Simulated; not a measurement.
P-3m1: 4 crystals compared

All 4 crystals share space group P-3m1 (No. 164) and the same kinds of sites, 3 atoms in the primitive cell. They are database entries and needn't be the stable phases. The set is a selection: crystals with an unstable lattice, a very soft shear in a metal or doubtful stress slopes were left out. Cells are relaxed by PAW under the functional.

Quantity: elastic moduli (Hill averages, relaxed ions; θ_D from sound speeds over directions). Level: PBEsol, all-electron LAPW, scalar-relativistic.

| crystal | cell (conventional) | k mesh | smearing (eV) | B (GPa) | G (GPa) | C11 (GPa) | C33 (GPa) | C44 (GPa) | ν | θ_D (K) |
| --- | --- | --- | --- | --- | --- | --- | --- | --- | --- | --- |
| MgI₂ | a = 4.130, c = 7.022 Å | 6×6×4 | none | 11.2 | 7.2 | 44.5 | 9.0 | 2.6 | 0.237 | 110 |
| GeI₂ | a = 4.199, c = 6.887 Å | 6×6×4 | none | 12.9 | 8.2 | 40.6 | 13.4 | 4.4 | 0.238 | 118 |
| PbI₂ | a = 4.545, c = 7.065 Å | 6×6×4 | none | ? | ? | ? | ? | ? | ? | ? |
| ZrS₂ | a = 3.628, c = 5.887 Å | 8×8×4 | none | 27.8 | 21.2 | 133 | 20.8 | 6.4 | 0.197 | 218 |

Question: What did the calculation give for PbI₂?

Answer: B = 9.0 GPa, G = 5.2 GPa, C11 = 23.6 GPa, C33 = 9.9 GPa, C44 = 3.7 GPa, ν = 0.260, θ_D = 84.4 K.

Keep in mind: no dispersion correction, so the spacing and stiffness between layers or molecules are poor; no spin-orbit coupling on heavy atoms (PbI₂).

Cost: 4 timed runs behind this (PBEsol elastic-constant; inputs of 3 atoms) needed 2.3 to 6.3 min of wall time each, on 2 threads of various AMD EPYC, Arm Neoverse and Intel Xeon processors. Launch command: `dft run input.yaml --threads 2 --pin off --max-ram 5120MiB --backend cpu --events-out ev --progress --plain --runs-dir out`. The hosts were shared, so the times are rough. The program was a development build.
